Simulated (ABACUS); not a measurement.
Write the native input for ABACUS 3.10.1 that does the following.

```yaml
Task: single point
Functional: PBEsol
Potentials_or_basis: GBRV ultrasoft 1.5 PBE
Cutoff: 544 eV
Density_cutoff: 4354 eV
Basis: plane waves
k_mesh: 7 × 7 × 2
Occupations: fermi-dirac, width 0.05 eV
Spin: no spin polarisation
Radial_cutoff_of_the_potentials_pseudo_rcut: 10 bohr
SCF_threshold_on_the_density: 1e-08
Max_SCF_steps: 100
Eigensolver: dav
Mixing: broyden
Mixing_share: 0.7
Symmetry_key: 1
```

The system is MoSe2, a slab with vacuum.

```
CELL_PARAMETERS angstrom
3.32106 0.00000 0.00000
-1.66053 2.87612 0.00000
0.00000 0.00000 22.89381
ATOMIC_POSITIONS crystal
Mo 0.33333 0.66667 0.85196
Mo 0.66667 0.33333 0.14804
Se 0.66667 0.33333 0.77976
Se 0.33333 0.66667 0.07576
Se 0.66667 0.33333 0.92424
Se 0.33333 0.66667 0.22024
```

The input as run:

INPUT

```
INPUT_PARAMETERS
suffix              MoSe2
calculation         scf
basis_type          pw
pseudo_dir          ./
latname             hexagonal
symmetry            1
dft_functional      pbesol
ecutwfc             40
pseudo_rcut         10
nspin               1
nbands              38
ks_solver           dav
smearing_method     fd
smearing_sigma      0.00367493
scf_thr             1e-08
scf_nmax            100
mixing_type         broyden
mixing_beta         0.7
cal_force           1
cal_stress          1
ecutrho             320
out_chg             1
kpar                4
```

STRU

```
ATOMIC_SPECIES
Mo 95.9500 mo_pbe_v1.uspp.F.UPF
Se 78.9710 se_pbe_v1.uspp.F.UPF

LATTICE_CONSTANT
6.2758994153

LATTICE_PARAMETERS
6.8935179113

ATOMIC_POSITIONS
Direct

Mo
0.0
2
0.3333333333 0.6666666667 0.8519634500 1 1 1
0.6666666667 0.3333333333 0.1480365500 1 1 1

Se
0.0
4
0.6666666667 0.3333333333 0.7797620600 1 1 1
0.3333333333 0.6666666667 0.0757608300 1 1 1
0.6666666667 0.3333333333 0.9242391700 1 1 1
0.3333333333 0.6666666667 0.2202379400 1 1 1
```

KPT

```
K_POINTS
0
Gamma
7 7 2 0 0 0
```

Potentials or basis: GBRV ultrasoft 1.5 PBE, plane waves.

Command:

```sh
$ OMP_NUM_THREADS=1 mpirun -np 4 abacus > log
```

It gave:

- Largest force: 0.131 eV/Å
- Band gap on the k mesh: 1.45 eV, indirect (least direct gap 1.78 eV)

Caveat: there are fewer bands than atomic start orbitals, so a level may be missed at k points of high symmetry; the potentials were made for another functional, which shifts forces and pressure.

Run time: 100 s on 4 MPI ranks on Intel(R) Xeon(R) 6975P-C (Granite Rapids), on a shared host, peak memory 2.4 GiB a rank.
